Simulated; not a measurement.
The system is YbAl3.

```
Yb Al
1.0
     4.29210    0.00000    0.00000
     0.00000    4.29210    0.00000
     0.00000    0.00000    4.29210
Yb Al
1 3
Direct
  0.00000 0.00000 0.00000
  0.50000 0.00000 0.50000
  0.50000 0.50000 0.00000
  0.00000 0.50000 0.50000
```

The cell comes from a database or a generator and needn't be the stable form of this composition.

* Program: an electronic-structure code
* Task: relaxation of cell and atoms
* Functional: revPBE
* Potentials or basis: built-in PAW
* Cutoff: 420 eV (not typed: the program's choice for these potentials)
* k mesh: 6 × 6 × 6
* Occupations: fermi-dirac, width 0.05 eV
* Spin: collinear spin, ferromagnetic start
* Starting moments: [1.0, 0.0, 0.0, 0.0] μB

At the start: volume 19.77 Å³/atom.

Q: Where does the relaxation end?

A: It ends after 4 steps and the volume is 19.32 Å³/atom (-2.3 %); space group Pm-3m (No. 221, to 0.05 Å); moment 0.00 μB per cell.

The path:
```tsv
step	energy change (eV)	largest force (eV/Å)	volume (Å³)
1	0.0000	0.0000	79.07
2	-0.0073	0.0000	76.43
3	-0.0089	0.0000	77.29
4	-0.0085	0.0000	77.29
```

Final structure:
```cif
data_structure
_symmetry_space_group_name_H-M 'P 1'
_symmetry_Int_Tables_number 1
_cell_length_a 4.2596
_cell_length_b 4.2596
_cell_length_c 4.2596
_cell_angle_alpha 90.000
_cell_angle_beta 90.000
_cell_angle_gamma 90.000
_cell_volume 77.29
loop_
_atom_site_label
_atom_site_type_symbol
_atom_site_fract_x
_atom_site_fract_y
_atom_site_fract_z
_atom_site_occupancy
Yb1 Yb 0.00000 0.00000 0.00000 1
Al1 Al 0.50000 0.00000 0.50000 1
Al2 Al 0.50000 0.50000 0.00000 1
Al3 Al 0.00000 0.50000 0.50000 1
```

Caveat: the plane-wave basis is chosen anew once the cell has moved, so the energies of steps on either side of that aren't comparable; without U or exact exchange the f levels are misplaced, which can close gaps and shift moments and volumes; the PAW data sets come from PBE, with cores solved anew for the run's functional, which leaves a small shift of forces and pressure; the starting moments weren't kept.

Run time: the revPBE cell relaxation behind this (4 atoms in its input) needed 4.1 s of wall time on 2 threads of AMD EPYC 9R45 (Zen 5), with a peak memory of 0.45 GiB. Launch command: `dft run input.yaml --threads 2 --pin off --max-ram 5632MiB --backend cpu --events-out ev --progress --plain --runs-dir out`. The host was shared, and the program was a development build.
